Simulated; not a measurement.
A plane-wave DFT run (scalar-relativistic PAW potentials unless the input names others): input and command.

```yaml
crystal:
  lattice:
    - [-3.7013221504, 3.7013221504, 2.8691190622]
    - [3.7013221504, -3.7013221504, 2.8691190622]
    - [3.7013221504, 3.7013221504, -2.8691190622]
  atoms:
    - { symbol: Pb, position: [0.1594469614, 0.6594469614, 0.8188939228] }
    - { symbol: Pb, position: [0.6594469614, 0.8405530386, 0.5] }
    - { symbol: Pb, position: [0.8405530386, 0.3405530386, 0.1811060772] }
    - { symbol: Pb, position: [0.3405530386, 0.1594469614, 0.5] }
    - { symbol: Au, position: [0.75, 0.75, 0.0] }
    - { symbol: Au, position: [0.25, 0.25, 0.0] }
basis:
  ecutwfc: 500
kpoints:
  mp_grid: { grid: [8, 8, 8] }
hamiltonian:
  xc: r2scan
scf:
  occupations: { method: fixed }
  max_iter: 50
output:
  forces: true
  eigenvalues: true
  stress: true
```

```bash
dft run input.yaml --threads 1 --pin off --max-ram 2560MiB --backend cpu --events-out ev --progress --plain --runs-dir out
```

Abridged log:
```
Pseudopotentials: kind: paw
Pseudopotential: Pb, paw, valence charge 14, recommended cutoff 500 eV (meta_gga)
Pseudopotential: Au, paw, valence charge 19, recommended cutoff 500 eV (meta_gga)
Functional definition: r2SCAN
Crystal: 6 atoms, lattice volume = 157.225 Å³
Basis set: ecut = 500 eV, 3959 PW (Γ), exchange–correlation on 180×180×180 points (64 copies of the dense FFT grid, shifted against one another)
Bands: 57, of which v1, the nominal top of the filled ones, is band 47 counted from 1 (46 counted from 0)
Symmetry: 16 space group operations
Space group: I4/mcm (ITA 140), of the structure as read, at distance tolerance 5.4e-5 Å
k-points: 59 of 512
Initial density: superposition of atomic densities (neutral atoms: chi_scale 0, normalization atom), corrected by the library's trained network
Initial wavefunctions: pseudopotential atomic-orbital guess
Functional: x = r2scan, c = r2scan; τ floored in thin density (d = 2e-4 eV/Å³)
SCF iter   1: F=—  HF=-74010.537993 eV  |F-HF|=—  |Δ(HF+E_count)|=         —  Δρ=9.42e-3  dr2=1.70e-1  dr2_τ=2.00e-2  ethr=1.77e-3  ⟨swp⟩=4.9  Hψ=11640  notcnv=0  defer=438
SCF iter   2: F=—  HF=-74010.524972 eV  |F-HF|=—  |Δ(HF+E_count)|=   1.30e-2  Δρ=3.20e-3  dr2=1.05e-2  dr2_τ=5.47e-3  ethr=1.80e-4  ⟨swp⟩=2.0  Hψ=4906  notcnv=0  defer=467
SCF iter   3: F=—  HF=-74010.526881 eV  |F-HF|=—  |Δ(HF+E_count)|=   1.91e-3  Δρ=1.32e-3  dr2=2.21e-3  dr2_τ=1.03e-4  ethr=1.12e-5  ⟨swp⟩=2.1  Hψ=5686  notcnv=0  defer=469
SCF iter   4: F=—  HF=-74010.527761 eV  |F-HF|=—  |Δ(HF+E_count)|=   8.80e-4  Δρ=3.96e-4  dr2=2.34e-4  dr2_τ=1.14e-5  ethr=2.35e-6  ⟨swp⟩=2.0  Hψ=5682  notcnv=0  defer=468
SCF iter   5: F=—  HF=-74010.528005 eV  |F-HF|=—  |Δ(HF+E_count)|=   2.44e-4  Δρ=9.55e-5  dr2=1.75e-5  dr2_τ=6.89e-7  ethr=2.49e-7  ⟨swp⟩=3.0  Hψ=6036  notcnv=0  defer=429
SCF iter   6: F=—  HF=-74010.527982 eV  |F-HF|=—  |Δ(HF+E_count)|=   2.33e-5  Δρ=2.52e-5  dr2=6.85e-7  dr2_τ=3.90e-8  ethr=1.86e-8  ⟨swp⟩=2.1  Hψ=5506  notcnv=0  defer=297
SCF iter   7: F=-74010.527982 eV  HF=-74010.527982 eV  |F-HF|=1.31e-8  |Δ(HF+E_count)|=   4.48e-7  Δρ=5.53e-6  dr2=6.37e-8  dr2_τ=2.55e-9  ethr=1.06e-10  ⟨swp⟩=14.9  Hψ=20193  notcnv=0
SCF 1 converged in 7 iterations: F = -74010.527982 eV  dr2 = 6.37e-8
SCF converged after 7 iterations
Free energy (F): -74010.527982 eV
Harris-Foulkes:  -74010.527982 eV  (|F-HF|=1.31e-8)
Internal energy: -74010.527982 eV  (E = F + TS)
E sigma→0 (E₀):  -74010.527982 eV
Fermi energy:    14.267475 eV
--- Forces (eV/Å), atoms counted from 1 ---
  atom   1  Pb    -0.04484684    -0.04484684     0.00000000
  atom   2  Pb     0.04484684    -0.04484684     0.00000000
  atom   3  Pb     0.04484684     0.04484684     0.00000000
  atom   4  Pb    -0.04484684     0.04484684     0.00000000
  atom   5  Au     0.00000000     0.00000000     0.00000000
  atom   6  Au     0.00000000     0.00000000     0.00000000
--- Stress (GPa, compression-positive) ---
        0.393955       0.000000       0.000000
        0.000000       0.393955       0.000000
        0.000000       0.000000       0.770514
  P = ⅓ Tr σ = 0.5195 GPa (5.195 kbar)
```

**Question.** What should be changed?

**Answer.** The fault is fixed occupations on a metal: they fill the same number of bands at every k-point, while the true filling differs from point to point (scf.occupations: {"method": "gaussian", "width": 0.1} → {"method": "fixed"}, the first being the value of the sound run). Setting it back cures it. The log, from which this was withheld above, says: «WARN: a fill by count may have filled part of one level: at k-index 58 the highest filled band, 14.267475 eV, and the lowest empty band, 14.267475 eV, stand 1.066e-14 eV apart, within the solve's uncertainty, 3.162e-4 eV. If they are one level, whatever splits it, however little, can move the result. A smearing (`scf.occupations.method` with a `width`) well over the split that the run's distortions make …» The run converged all the same, with an energy at zero smearing 68.20 meV/atom above the reference's, pressure 0.52 GPa, largest force 0.063 eV/Å, no gap on the mesh, so convergence alone doesn't show that an input is right. A reference run on usual settings, whose relaxation ended at this geometry, converged, and the end of its own relaxation has pressure 0.01 GPa, largest force 0.000 eV/Å, no gap on the mesh.

The run took 2.2 min on 1 thread of Intel(R) Xeon(R) Processor @ 2.50GHz (Skylake/Cascade Lake), on a shared host, peak memory 1.1 GiB.